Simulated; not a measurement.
Input and command of a plane-wave DFT calculation:

```yaml
crystal:
  lattice:
    - [3.3144754263, 0.0, 0.0]
    - [-1.6572377132, 2.8704199193, 0.0]
    - [0.0, 0.0, 3.890858326]
  atoms:
    - { symbol: "Y", position: [0.0, 0.0, 0.0] }
    - { symbol: B, position: [0.3333333333, 0.6666666667, 0.5] }
    - { symbol: B, position: [0.6666666667, 0.3333333333, 0.5] }
basis:
  ecutwfc: 420
kpoints:
  mp_grid: { grid: [12, 12, 12] }
hamiltonian:
  xc: pbe
scf:
  occupations: { method: fermi_dirac, width: 0.15 }
output:
  forces: true
  stress: true
  eigenvalues: true
relax:
  adjacent_minimum: "off"
  f_tol: 0.001
  max_steps: 60
  cell: { stress_tol: 0.01, fix: [volume] }
```

```bash
dft run input.yaml --threads 2 --pin off --max-ram 6144MiB --backend cpu --events-out ev --progress --plain --runs-dir out
```

Processor: Intel(R) Xeon(R) Platinum 8259CL CPU @ 2.50GHz (Skylake/Cascade Lake), 2 threads, on a host shared with other jobs.

Problem. Estimate time, memory and problem size.

Solution. About 9.2 s on 2 threads of Intel(R) Xeon(R) Platinum 8259CL CPU @ 2.50GHz (Skylake/Cascade Lake), with other jobs on the host, peak memory 0.41 GiB. It solves 13 bands at 133 k points (the mesh reduced by the symmetry that the task leaves, which can be less than the crystal's) with about 733 plane waves, in 20 SCF iterations over 4 ionic steps.
